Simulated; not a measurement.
All cells below were computed with PBEsol (plane-wave PAW, no spin polarisation, atoms fixed as given).

Question: Rank them by formation energy per atom at these unrelaxed geometries, against the elements' usual phases, most negative first.
A.
La2MgCu2 (420 eV, 3×3×5 mesh on the cell that ran, as a rule the primitive one, fermi-dirac 0.1 eV)
```cif
data_structure
_symmetry_space_group_name_H-M 'P 1'
_symmetry_Int_Tables_number 1
_cell_length_a 8.0174
_cell_length_b 8.0181
_cell_length_c 4.0099
_cell_angle_alpha 89.941
_cell_angle_beta 89.907
_cell_angle_gamma 89.983
_cell_volume 257.78
loop_
_atom_site_label
_atom_site_type_symbol
_atom_site_fract_x
_atom_site_fract_y
_atom_site_fract_z
_atom_site_occupancy
Cu1 Cu 0.36204 0.90276 0.00007 1
Cu2 Cu 0.12590 0.36246 0.06963 1
Cu3 Cu 0.62046 0.11359 0.97539 1
Cu4 Cu 0.89231 0.64170 0.98570 1
La1 La 0.20061 0.70197 0.48762 1
La2 La 0.32683 0.19176 0.49222 1
La3 La 0.82306 0.32229 0.46063 1
La4 La 0.69657 0.81886 0.51956 1
Mg1 Mg 0.03478 0.02296 0.97755 1
Mg2 Mg 0.50394 0.50776 0.01353 1
```
B.
YRh2 (420 eV, 8×8×8 mesh on the cell that ran, as a rule the primitive one, fermi-dirac 0.1 eV)
```cif
data_structure
_symmetry_space_group_name_H-M 'Fd-3m:1'
_symmetry_Int_Tables_number 227
_cell_length_a 7.5330
_cell_length_b 7.5330
_cell_length_c 7.5330
_cell_angle_alpha 90.000
_cell_angle_beta 90.000
_cell_angle_gamma 90.000
_cell_volume 427.46
loop_
_atom_site_label
_atom_site_type_symbol
_atom_site_symmetry_multiplicity
_atom_site_Wyckoff_symbol
_atom_site_fract_x
_atom_site_fract_y
_atom_site_fract_z
_atom_site_occupancy
Rh1 Rh 16 c 0.12500 0.12500 0.12500 1
Y1 Y 8 b 0.00000 0.00000 0.50000 1
```
C.
ThSi2Pt2 (420 eV, 9×9×9 mesh on the cell that ran, as a rule the primitive one, fermi-dirac 0.1 eV)
Space group I4/mmm (No. 139). a = 4.224 Å, b = 4.224 Å, c = 9.714 Å, α = 90.00°, β = 90.00°, γ = 90.00°
```tsv
atom	site	symmetry	x	y	z
Si	4e	4mm	0.5000	0.5000	0.8750
Pt	4d	-4m2	0.5000	0.0000	0.7500
Th	2a	4/mmm	0.0000	0.0000	0.0000
```

Answer: C (-1.06 eV), B (-0.72 eV), A (-0.06 eV).

Origins: ThSi2Pt2, a database entry at a rescaled volume; YRh2, a known structure type with other elements, at an estimated volume; La2MgCu2, a strained cell with displaced atoms. Caveats for one or more cells: many states at the Fermi level without spin polarisation, so a magnetic state may lie lower; the k mesh is coarse if the cell is a metal.

Timing: 3 timed runs behind this (inputs of 5 to 10 atoms) took 35 s to 2.6 min of wall time each, on 1 to 2 threads (processor not recorded). Launch command of the longest: `dft run input.yaml --threads 2 --pin off --max-ram 2560MiB --backend cpu --events-out ev --progress --plain --runs-dir out`. The program was a development build.
